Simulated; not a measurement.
**Zn₄Si₂H₂O₉: field gradients at two levels of theory**

Cell: a computed structure from the Materials Project (it need not be an observed phase), taken as it stands.

Space group Cm (No. 8); a = 9.7353, b = 11.0101, c = 5.2001 Å, β = 122.03°.

| site | Wyckoff | site symmetry | x | y | z |
| --- | --- | --- | --- | --- | --- |
| Zn1 | 4b | 1 | 0.2118 | 0.1566 | 0.2113 |
| Zn2 | 4b | 1 | 0.7933 | 0.8392 | 0.8000 |
| Si | 4b | 1 | 0.5014 | 0.6432 | 0.4945 |
| H7 | 2a | m | 0.4339 | 0.0000 | 0.4062 |
| H8 | 2a | m | 0.6723 | 0.0000 | 0.4195 |
| O9 | 4b | 1 | 0.5024 | 0.6602 | 0.8082 |
| O11 | 4b | 1 | 0.6626 | 0.7049 | 0.5244 |
| O12 | 4b | 1 | 0.3345 | 0.2993 | 0.2051 |
| O15 | 2a | m | 0.3158 | 0.0000 | 0.2678 |
| O16 | 2a | m | 0.6871 | 0.0000 | 0.6210 |
| O17 | 2a | m | 0.9996 | 0.0000 | 0.4038 |

One atom of each set is listed; the run and its k-mesh use a cell of 17 atoms with edges of 7.35, 7.35, 5.20 Å.

First run. Method: Kohn–Sham DFT, PBE, plane waves and PAW, scalar-relativistic, 420 eV cutoff, Γ-centred 3×3×5 k-points, Fermi–Dirac smearing 0.02 eV.

```tsv
site	V_zz (10²¹ V/m²)	η
Zn1	-3.86	0.29
Zn2	-2.07	0.61
Si	1.28	0.31
H7	3.75	0.09
H8	4.07	0.05
O9	-7.43	0.38
O11	-7.81	0.29
O12	-7.55	0.31
O15	-12.21	0.76
O16	10.99	0.79
O17	9.09	0.33
```

Second run. The same atoms and settings, except that the functional is r2SCAN and the cutoff is 500 eV.

(1) What does the second run give?

Results:

(1) 

```json
{"site": "Zn1", "V_zz": "-3.88", "η": "0.27", "change of V_zz": "-0.02"}
{"site": "Zn2", "V_zz": "-2.06", "η": "0.63", "change of V_zz": "+0.01"}
{"site": "Si", "V_zz": "1.31", "η": "0.29", "change of V_zz": "+0.03"}
{"site": "H7", "V_zz": "3.67", "η": "0.08", "change of V_zz": "-0.08"}
{"site": "H8", "V_zz": "4.00", "η": "0.05", "change of V_zz": "-0.07"}
{"site": "O9", "V_zz": "-7.06", "η": "0.42", "change of V_zz": "+0.37"}
{"site": "O11", "V_zz": "-7.45", "η": "0.32", "change of V_zz": "+0.36"}
{"site": "O12", "V_zz": "-7.20", "η": "0.35", "change of V_zz": "+0.35"}
{"site": "O15", "V_zz": "-12.05", "η": "0.85", "change of V_zz": "+0.16"}
{"site": "O16", "V_zz": "11.66", "η": "0.72", "change of V_zz": "+0.67"}
{"site": "O17", "V_zz": "8.91", "η": "0.35", "change of V_zz": "-0.18"}
```

The largest change of V_zz is on O16, from 10.99 to 11.66. In per cent, |V_zz| changes by 0 to +1 on Zn, +3 on Si, -2 on H, -5 to +6 on O (all sites that start above 0.5).

For the first run: The largest force is 0.3 eV/Å, so the atoms aren't at the calculated equilibrium and relaxing them would move these values.
For the second run: At this cell the principal stresses reach 5 GPa in size with r2SCAN, which can matter for small gradients. The largest force is 0.7 eV/Å, so the atoms aren't at the calculated equilibrium and relaxing them would move these values. With these PAW files V_zz is typically within 2 to 3 % of all-electron values, but misses above 10 % occur on Zn.

Of two timed runs behind this (inputs of 17 atoms), the shorter took 21 s of wall time and the longer 47 s, on one thread of Intel Xeon 6975P-C (Granite Rapids). Launch command: `dft run input.yaml --threads 1 --pin off --max-ram 2560MiB --backend cpu --events-out ev --progress --plain --runs-dir out`. The hosts were shared with other jobs. The program was a development build.
